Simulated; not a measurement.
# Be7Br16: nudged elastic band, vacancy jump

Computed with DFT PBE+D3(BJ), scalar-relativistic, plane waves, PAW. The runs took a 420 eV cutoff, a Γ-centred 4×4×2 mesh and Gaussian smearing (0.05 eV). No spin polarisation.

3 inner image(s), climbing off, force tolerance 0.05 eV/Å, at most 60 iterations, fixed cell. The cell carries a charge of -2 e on a uniform background, with no finite-size correction, so the barrier is rough in so small a cell.

It took 9.8 min on 4 threads of Arm Neoverse V1 (shared host), peak memory 3.7 GiB.

Command:
```bash
dft run input.yaml --threads 4 --pin off --max-ram 9216MiB --backend cpu --events-out ev --progress --plain --runs-dir out
```

Input:
```yaml
crystal:
  lattice:
    - [-5.5265547945, 0.0, 5.5008916165]
    - [5.5265547945, 0.0, 5.5008916165]
    - [0.0, 10.4412730195, 0.0]
  atoms:
    - { symbol: Be, position: [0.125, 0.125, -0.001637843] }
    - { symbol: Be, position: [0.125, 0.625, 0.5] }
    - { symbol: Be, position: [0.625, 0.625, 0.001637843] }
    - { symbol: Be, position: [0.8581788424, 0.3581788424, 0.5] }
    - { symbol: Be, position: [0.3730482214, 0.3769517786, 0.0] }
    - { symbol: Be, position: [0.3918211576, 0.8918211576, 0.5] }
    - { symbol: Be, position: [0.8769517786, 0.8730482214, 0.0] }
    - { symbol: Br, position: [0.8924658959, 0.1072734959, 0.1149988177] }
    - { symbol: Br, position: [0.3773203486, 0.0947303793, 0.6307431634] }
    - { symbol: Br, position: [0.3907418102, 0.6089164422, 0.1153526588] }
    - { symbol: Br, position: [0.8906298334, 0.6131323337, 0.6133540655] }
    - { symbol: Br, position: [0.1131323337, 0.3906298334, 0.3866459345] }
    - { symbol: Br, position: [0.6072734959, 0.3924658959, 0.8850011823] }
    - { symbol: Br, position: [0.5947303793, 0.8773203486, 0.3692568366] }
    - { symbol: Br, position: [0.1089164422, 0.8907418102, 0.8846473412] }
    - { symbol: Br, position: [0.1410835578, 0.3592581898, 0.8846473412] }
    - { symbol: Br, position: [0.6552696207, 0.3726796514, 0.3692568366] }
    - { symbol: Br, position: [0.6427265041, 0.8575341041, 0.8850011823] }
    - { symbol: Br, position: [0.1368676663, 0.8593701666, 0.3866459345] }
    - { symbol: Br, position: [0.8726796514, 0.1552696207, 0.6307431634] }
    - { symbol: Br, position: [0.3575341041, 0.1427265041, 0.1149988177] }
    - { symbol: Br, position: [0.3593701666, 0.6368676663, 0.6133540655] }
    - { symbol: Br, position: [0.8592581898, 0.6410835578, 0.1153526588] }
total_charge: -2
basis:
  ecutwfc: 420
kpoints:
  mp_grid: { grid: [4, 4, 2] }
hamiltonian:
  xc: pbe
  dispersion: d3bj
scf:
  occupations: { method: gaussian, width: 0.05 }
output:
  forces: true
neb:
  images: 3
  f_tol: 0.05
  max_iterations: 60
  order_check: false
  final_atoms:
    - { symbol: Be, position: [0.1269519694, 0.1230480306, 0.0] }
    - { symbol: Be, position: [0.1081788182, 0.6081788182, 0.5] }
    - { symbol: Be, position: [0.6230480306, 0.6269519694, 0.0] }
    - { symbol: Be, position: [0.6418211818, 0.1418211818, 0.5] }
    - { symbol: Be, position: [0.375, 0.375, 0.0016376743] }
    - { symbol: Be, position: [0.375, 0.875, 0.5] }
    - { symbol: Be, position: [0.875, 0.875, -0.0016376743] }
    - { symbol: Br, position: [0.8927268501, 0.1075340664, 0.1149989827] }
    - { symbol: Br, position: [0.3868675496, 0.1093703068, 0.6133539191] }
    - { symbol: Br, position: [0.3910832473, 0.6092581907, 0.1153525252] }
    - { symbol: Br, position: [0.9052698704, 0.6226792922, 0.6307434092] }
    - { symbol: Br, position: [0.1226792922, 0.4052698704, 0.3692565908] }
    - { symbol: Br, position: [0.6075340664, 0.3927268501, 0.8850010173] }
    - { symbol: Br, position: [0.6093703068, 0.8868675496, 0.3866460809] }
    - { symbol: Br, position: [0.1092581907, 0.8910832473, 0.8846474748] }
    - { symbol: Br, position: [0.1424659336, 0.3572731499, 0.8850010173] }
    - { symbol: Br, position: [0.6273207078, 0.3447301296, 0.3692565908] }
    - { symbol: Br, position: [0.6407418093, 0.8589167527, 0.8846474748] }
    - { symbol: Br, position: [0.1406296932, 0.8631324504, 0.3866460809] }
    - { symbol: Br, position: [0.8447301296, 0.1273207078, 0.6307434092] }
    - { symbol: Br, position: [0.3589167527, 0.1407418093, 0.1153525252] }
    - { symbol: Br, position: [0.3631324504, 0.6406296932, 0.6133539191] }
    - { symbol: Br, position: [0.8572731499, 0.6424659336, 0.1149989827] }
  climbing: false
```

Output (its end):
```
...
    - { symbol: Br, position: [0.38702801255623487, 0.10051051189670526, 0.627525252042801] }
    - { symbol: Br, position: [0.3912136711104548, 0.6087863138034963, 0.1137222655093696] }
    - { symbol: Br, position: [0.8994894969272712, 0.6129719654900726, 0.6275252687286621] }
    - { symbol: Br, position: [0.11297127001907595, 0.3994893725737232, 0.372474993818546] }
    - { symbol: Br, position: [0.6072821861473457, 0.39271782733979166, 0.8836200787813787] }
    - { symbol: Br, position: [0.600510630529232, 0.8870287138948427, 0.37247501282354734] }
    - { symbol: Br, position: [0.1087861885151154, 0.8912138058692447, 0.8862777151493763] }
    - { symbol: Br, position: [0.14041769865148385, 0.3585243537639663, 0.8854714411345647] }
    - { symbol: Br, position: [0.6228443753961062, 0.3771557479690901, 0.36713519761060026] }
    - { symbol: Br, position: [0.6414756472290135, 0.8595823064182768, 0.8854714655461122] }
    - { symbol: Br, position: [0.13912289764087588, 0.8608770835937127, 0.38883979526082274] }
    - { symbol: Br, position: [0.8771562473154415, 0.12284386144882031, 0.6328646517353258] }
    - { symbol: Br, position: [0.35958222559825176, 0.14147573215449843, 0.11452855913739145] }
    - { symbol: Br, position: [0.3608771075684834, 0.6391228774036823, 0.6111601546848606] }
    - { symbol: Br, position: [0.8585242597127412, 0.6404177841216698, 0.11452858813462222] }
```

The run converged.

Final band:

| image | s (Å) | ΔE (eV) |
| --- | --- | --- |
| 0 | 0.000 | 0.000 |
| 1 | 0.659 | 0.322 |
| 2 | 1.319 | 0.690 |
| 3 | 1.979 | 0.322 |
| 4 | 2.638 | 0.000 |

Highest image over the start 0.690 eV, over the end 0.690 eV. The order of the saddle wasn't checked, and a path that keeps a symmetry can read too high. Without a climbing image the barrier can read too low.

By iteration:

```csv
iteration,largest band force component (eV/Å),highest image (eV)
1,2.357,1.174
2,0.836,0.864
3,0.331,0.718
4,0.104,0.695
5,0.041,0.690
```

Images of the last band (Å, true forces in eV/Å):

```xyz
23
Lattice="-5.527 0.000 5.501 5.527 0.000 5.501 0.000 10.441 0.000" Properties=species:S:1:pos:R:3:forces:R:3 pbc="T T T" image=0 dE_eV=0.0000
Be    0.000   -0.017    1.375    0.000    0.002    0.000
Be    2.763    5.221    4.126    0.000    0.000    0.000
Be    0.000    0.017    6.876    0.000   -0.002    0.000
Be   -2.763    5.221    6.691    0.000    0.000   -0.002
Be    0.022    0.000    4.126   -0.003    0.000    0.000
Be    2.763    5.221    7.061    0.000    0.000    0.002
Be   -0.022    0.000    9.627    0.003    0.000    0.000
Br   -4.339    1.201    5.499   -0.001   -0.002    0.001
Br   -1.562    6.586    2.597   -0.003    0.000    0.000
Br    1.206    1.204    5.499    0.000    0.003   -0.002
Br   -1.534    6.404    8.272    0.000    0.000    0.001
Br    1.534    4.037    2.771    0.000    0.000    0.001
Br   -1.187    9.241    5.499    0.001    0.002    0.001
Br    1.562    3.856    8.098    0.003    0.000    0.000
Br    4.321    9.237    5.499    0.000   -0.003   -0.002
Br    1.206    9.237    2.752    0.000   -0.003    0.002
Br   -1.562    3.856    5.655   -0.003    0.000    0.000
Br    1.187    9.241    8.253   -0.001    0.002   -0.001
Br    3.993    4.037    5.480    0.000    0.000   -0.001
Br   -3.965    6.586    5.655    0.003    0.000    0.000
Br   -1.187    1.201    2.752    0.001   -0.002   -0.001
Br    1.534    6.404    5.480    0.000    0.000   -0.001
Br   -1.206    1.204    8.253    0.000    0.003    0.002
23
Lattice="-5.527 0.000 5.501 5.527 0.000 5.501 0.000 10.441 0.000" Properties=species:S:1:pos:R:3:forces:R:3 pbc="T T T" image=1 dE_eV=0.3222
Be   -0.006   -0.002    1.404    0.000   -0.009   -0.005
Be    2.763    5.221    4.025    0.000    0.000    0.027
Be    0.006    0.002    6.905    0.000    0.009   -0.005
Be   -2.763    5.221    6.139    0.000    0.000    0.845
Be    0.011   -0.005    4.147    0.005   -0.001   -0.005
Be    2.763    5.221    7.047    0.000    0.000    0.014
Be   -0.011    0.005    9.648   -0.005    0.001   -0.005
Br   -4.341    1.213    5.526   -0.003   -0.010   -0.008
Br   -1.574    6.570    2.645    0.031    0.034   -0.091
Br    1.203    1.192    5.522    0.004    0.001   -0.011
Br   -1.604    6.491    8.223   -0.025   -0.084   -0.189
Br    1.604    3.950    2.722    0.025    0.084   -0.189
Br   -1.186    9.228    5.526    0.003    0.010   -0.008
Br    1.574    3.871    8.146   -0.031   -0.034   -0.091
Br    4.323    9.250    5.522   -0.004   -0.001   -0.011
Br    1.204    9.242    2.770   -0.002   -0.009   -0.008
Br   -1.409    3.862    5.499   -0.056    0.011   -0.045
Br    1.201    9.245    8.281   -0.005   -0.003   -0.008
Br    3.984    4.061    5.480   -0.001    0.005   -0.074
Br   -4.117    6.580    5.499    0.056   -0.011   -0.045
Br   -1.201    1.196    2.780    0.005    0.003   -0.008
Br    1.543    6.381    5.480    0.001   -0.005   -0.074
Br   -1.204    1.200    8.271    0.002    0.009   -0.008
23
Lattice="-5.527 0.000 5.501 5.527 0.000 5.501 0.000 10.441 0.000" Properties=species:S:1:pos:R:3:forces:R:3 pbc="T T T" image=2 dE_eV=0.6903
Be   -0.008    0.004    1.381   -0.004   -0.003    0.004
Be    2.763    5.221    3.988    0.000    0.000   -0.002
Be    0.008   -0.004    6.882    0.004    0.003    0.004
Be   -2.763    5.221    5.501    0.000    0.000    0.000
Be    0.008   -0.004    4.120    0.004    0.003   -0.004
Be    2.763    5.221    7.014    0.000    0.000    0.002
Be   -0.008    0.004    9.621   -0.004   -0.003   -0.004
Br   -4.341    1.215    5.501   -0.005   -0.010    0.000
Br   -1.583    6.552    2.682    0.024    0.014    0.005
Br    1.202    1.187    5.501    0.002   -0.004    0.000
Br   -1.583    6.552    8.320    0.024    0.014   -0.005
Br    1.583    3.889    2.819   -0.024   -0.014   -0.005
Br   -1.186    9.226    5.501    0.005    0.010    0.000
Br    1.583    3.889    8.183   -0.024   -0.014    0.005
Br    4.324    9.254    5.501   -0.002    0.004    0.000
Br    1.205    9.245    2.745    0.001   -0.004    0.002
Br   -1.358    3.833    5.501    0.013   -0.041    0.000
Br    1.205    9.245    8.257    0.001   -0.004   -0.002
Br    3.989    4.060    5.501    0.002    0.011    0.000
Br   -4.169    6.608    5.501   -0.013    0.041    0.000
Br   -1.205    1.196    2.756   -0.001    0.004   -0.002
Br    1.538    6.381    5.501   -0.002   -0.011    0.000
Br   -1.205    1.196    8.246   -0.001    0.004    0.002
23
Lattice="-5.527 0.000 5.501 5.527 0.000 5.501 0.000 10.441 0.000" Properties=species:S:1:pos:R:3:forces:R:3 pbc="T T T" image=3 dE_eV=0.3222
Be   -0.011    0.005    1.354   -0.005    0.001    0.005
Be    2.763    5.221    3.955    0.000    0.000   -0.014
Be    0.011   -0.005    6.855    0.005   -0.001    0.005
Be   -2.763    5.221    4.863    0.000    0.000   -0.845
Be    0.006    0.002    4.097    0.000    0.009    0.005
Be    2.763    5.221    6.977    0.000    0.000   -0.027
Be   -0.006   -0.002    9.598    0.000   -0.009    0.005
Br   -4.341    1.213    5.475   -0.003   -0.010    0.008
Br   -1.604    6.491    2.778   -0.025   -0.084    0.189
Br    1.203    1.192    5.480    0.004    0.001    0.011
Br   -1.574    6.570    8.356    0.031    0.034    0.091
Br    1.574    3.871    2.856   -0.031   -0.034    0.091
Br   -1.186    9.228    5.475    0.003    0.010    0.008
Br    1.604    3.950    8.279    0.025    0.084    0.189
Br    4.323    9.250    5.480   -0.004   -0.001    0.011
Br    1.201    9.245    2.721   -0.005   -0.003    0.008
Br   -1.409    3.862    5.502   -0.056    0.011    0.045
Br    1.204    9.242    8.232   -0.002   -0.009    0.008
Br    3.984    4.061    5.522   -0.001    0.005    0.074
Br   -4.117    6.580    5.502    0.056   -0.011    0.045
Br   -1.204    1.200    2.731    0.002    0.009    0.008
Br    1.543    6.381    5.522    0.001   -0.005    0.074
Br   -1.201    1.196    8.222    0.005    0.003    0.008
23
Lattice="-5.527 0.000 5.501 5.527 0.000 5.501 0.000 10.441 0.000" Properties=species:S:1:pos:R:3:forces:R:3 pbc="T T T" image=4 dE_eV=0.0000
Be   -0.022    0.000    1.375    0.003    0.000    0.000
Be    2.763    5.221    3.941    0.000    0.000   -0.002
Be    0.022    0.000    6.876   -0.003    0.000    0.000
Be   -2.763    5.221    4.311    0.000    0.000    0.002
Be    0.000    0.017    4.126    0.000   -0.002    0.000
Be    2.763    5.221    6.876    0.000    0.000    0.000
Be    0.000   -0.017    9.627    0.000    0.002    0.000
Br   -4.339    1.201    5.502   -0.001   -0.002   -0.001
Br   -1.534    6.404    2.730    0.000    0.000   -0.001
Br    1.206    1.204    5.503    0.000    0.003    0.002
Br   -1.562    6.586    8.405   -0.003    0.000    0.000
Br    1.562    3.856    2.904    0.003    0.000    0.000
Br   -1.187    9.241    5.502    0.001    0.002   -0.001
Br    1.534    4.037    8.231    0.000    0.000   -0.001
Br    4.321    9.237    5.503    0.000   -0.003    0.002
Br    1.187    9.241    2.749   -0.001    0.002    0.001
Br   -1.562    3.856    5.347   -0.003    0.000    0.000
Br    1.206    9.237    8.249    0.000   -0.003   -0.002
Br    3.993    4.037    5.522    0.000    0.000    0.001
Br   -3.965    6.586    5.347    0.003    0.000    0.000
Br   -1.206    1.204    2.749    0.000    0.003   -0.002
Br    1.534    6.404    5.522    0.000    0.000    0.001
Br   -1.187    1.201    8.250    0.001   -0.002    0.001
```